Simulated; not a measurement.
The following input was run with an electronic-structure code.

```yaml
crystal:
  lattice:
    - [3.9694653472, 0.026445472, -0.0670470496]
    - [0.026445472, 3.7952363552, -0.0002722328]
    - [-0.070840815, -0.0002876367, 4.1957157437]
  atoms:
    - { symbol: Ta, position: [0.0194443873, -0.0192515377, -0.00900198] }
    - { symbol: O, position: [0.0118949664, 0.4975546664, 0.0107833937] }
    - { symbol: O, position: [0.4819492728, 0.024911032, -0.014158832] }
    - { symbol: F, position: [-0.0132886265, -0.0032141608, 0.5123798519] }
basis:
  ecutwfc: 420
kpoints:
  mp_grid: { grid: [8, 8, 8] }
hamiltonian:
  xc: pbe
scf:
  occupations: { method: gaussian, width: 0.02 }
output:
  forces: true
  stress: true
  eigenvalues: true
```

Command:
```bash
dft run input.yaml --threads 1 --pin off --max-ram 1331MiB --backend cpu --events-out ev --progress --plain --runs-dir out
```

The calculation used an electronic-structure code, DFT PBE, scalar-relativistic, plane waves, PAW.

From the run's log, abridged:

```
Pseudopotentials: kind: paw
Pseudopotential: Ta, paw, valence charge 13, recommended cutoff 420 eV (normal)
Pseudopotential: O, paw, valence charge 6, recommended cutoff 420 eV (normal)
Pseudopotential: F, paw, valence charge 7, recommended cutoff 420 eV (normal)
Functional definition: PBE
Crystal: 4 atoms, lattice volume = 63.188 Å³
Basis set: ecut = 420 eV, 1245 PW (Γ), exchange–correlation on 54×54×60 points (8 copies of the dense FFT grid, shifted against one another)
Bands: 20, of which v1, the nominal top of the filled ones, is band 16 counted from 1 (15 counted from 0)
Symmetry: 1 space group operations
Space group: P1 (ITA 1), of the structure as read, at distance tolerance 4.0e-5 Å
k-points: 260 of 512 (time reversal used)
Initial density: superposition of atomic densities (neutral atoms: chi_scale 0, normalization atom), corrected by the library's trained network
Initial wavefunctions: pseudopotential atomic-orbital guess
Functional: x = pbe(κ = 0.804, μ = 0.21951497), c = pbe(β = 0.06672455)
SCF iter   1: F=—  HF=-11879.140642 eV  |F-HF|=—  |Δ(HF+E_count)|=         —  Δρ=3.19e-3  dr2=5.21e-3  ethr=1.77e-3  ⟨swp⟩=6.0  Hψ=25782  notcnv=0
SCF iter   2: F=—  HF=-11879.140276 eV  |F-HF|=—  |Δ(HF+E_count)|=   3.66e-4  Δρ=1.59e-3  dr2=8.00e-4  ethr=1.63e-5  ⟨swp⟩=2.2  Hψ=10997  notcnv=0
SCF iter   3: F=—  HF=-11879.140126 eV  |F-HF|=—  |Δ(HF+E_count)|=   1.50e-4  Δρ=7.13e-4  dr2=2.48e-4  ethr=2.50e-6  ⟨swp⟩=2.0  Hψ=7739  notcnv=0
SCF iter   4: F=—  HF=-11879.140023 eV  |F-HF|=—  |Δ(HF+E_count)|=   1.02e-4  Δρ=2.40e-4  dr2=3.02e-5  ethr=7.75e-7  ⟨swp⟩=2.7  Hψ=9722  notcnv=0
SCF iter   5: F=—  HF=-11879.139783 eV  |F-HF|=—  |Δ(HF+E_count)|=   2.40e-4  Δρ=9.05e-5  dr2=6.08e-6  ethr=9.45e-8  ⟨swp⟩=2.3  Hψ=8912  notcnv=0
SCF iter   6: F=—  HF=-11879.139784 eV  |F-HF|=—  |Δ(HF+E_count)|=   3.42e-7  Δρ=2.80e-5  dr2=8.06e-7  ethr=1.90e-8  ⟨swp⟩=2.3  Hψ=7370  notcnv=0
SCF iter   7: F=—  HF=-11879.139784 eV  |F-HF|=—  |Δ(HF+E_count)|=   2.74e-7  Δρ=2.75e-5  dr2=3.81e-7  ethr=2.52e-9  ⟨swp⟩=2.0  Hψ=8000  notcnv=0
SCF iter   8: F=-11879.139784 eV  HF=-11879.139784 eV  |F-HF|=1.20e-8  |Δ(HF+E_count)|=   4.52e-8  Δρ=4.67e-6  dr2=8.56e-9  ethr=3.13e-10  ⟨swp⟩=3.0  Hψ=20942  notcnv=0
SCF 1 converged in 8 iterations: F = -11879.139784 eV  dr2 = 8.56e-9
SCF converged after 8 iterations
Free energy (F): -11879.139784 eV
Harris-Foulkes:  -11879.139784 eV  (|F-HF|=1.20e-8)
Internal energy: -11879.139784 eV  (E = F + TS)
E sigma→0 (E₀):  -11879.139784 eV
Fermi energy:    5.920458 eV
--- Per-component energies (eV) ---
  E_band       = -372.424032
  E_kinetic    = 917.248942
  E_local      = -2874.101822  (includes V_loc(G=0)·N_el)
  E_nonlocal   = 183.885702
  E_hartree    = 1071.192685
  E_xc         = -443.200804
  E_vxc        = -490.910610  (∫ρ·V_xc dr)
  E_paw        = -8913.747723  (= ΣΔE_a)
  E_vpaw       = -250.939030  (= ΣTr[D̂ρ^β])
  E_aug_tail   = 0.007161  (compensation charges beyond the density's cutoff)
  E_ewald      = -1820.423925
  E_smearing   =  0.000000  (= −TS)
--- Forces (eV/Å), atoms counted from 1 ---
  atom   1  Ta     0.00673422     0.66191113    -0.09235022
  atom   2  O     -0.72667321    -0.08589891     0.47979319
  atom   3  O      0.78684051    -0.51636833     0.18591935
  atom   4  F     -0.06693010    -0.05964869    -0.57335528
--- Stress (GPa, compression-positive) ---
       -4.979134      -1.217090       1.261946
       -1.217090      13.595207       0.138006
        1.261946       0.138007      -4.268886
  P = ⅓ Tr σ = 1.4491 GPa (14.491 kbar)
--- Band table (eV; the first three rows and the last of 260) ---
  k-point 0: bands = ["-63.3954", "-30.1265", "-29.8989", "-29.8244", "-19.0605", "-13.0910", "-12.1711", "-0.9933", "0.1110", "0.1921", "2.5324", "2.6930", "2.8058", "3.4068", "3.5285", "3.8085", "6.9452", "7.0724", "7.7291", "8.5402"]
  k-point 1: bands = ["-63.3953", "-30.1404", "-29.8987", "-29.8241", "-18.9914", "-13.0904", "-12.1700", "-1.3123", "0.0736", "0.1368", "2.5051", "2.6238", "2.8003", "3.3969", "3.5289", "3.8130", "7.0438", "7.1835", "7.7417", "9.0577"]
  k-point 2: bands = ["-63.3952", "-30.1735", "-29.8981", "-29.8235", "-18.8215", "-13.0891", "-12.1672", "-2.0064", "-0.0316", "0.0084", "2.4137", "2.5172", "2.7852", "3.3653", "3.5309", "3.8232", "7.3382", "7.4793", "7.7858", "10.2022"]
  k-point 259: bands = ["-63.3939", "-30.2091", "-30.0430", "-29.8976", "-18.5566", "-11.2613", "-11.0812", "-2.8322", "-1.5785", "-1.0031", "-0.7411", "-0.6225", "0.1096", "2.4811", "2.9140", "4.8957", "10.0439", "10.6153", "11.5586", "13.0459"]
```

The calculation finished and met its thresholds.

It took 60 s on 1 thread of Arm Neoverse N1, on a shared host, peak memory 0.57 GiB.

Spin–orbit coupling is left out, which can shift energies with elements as heavy as these.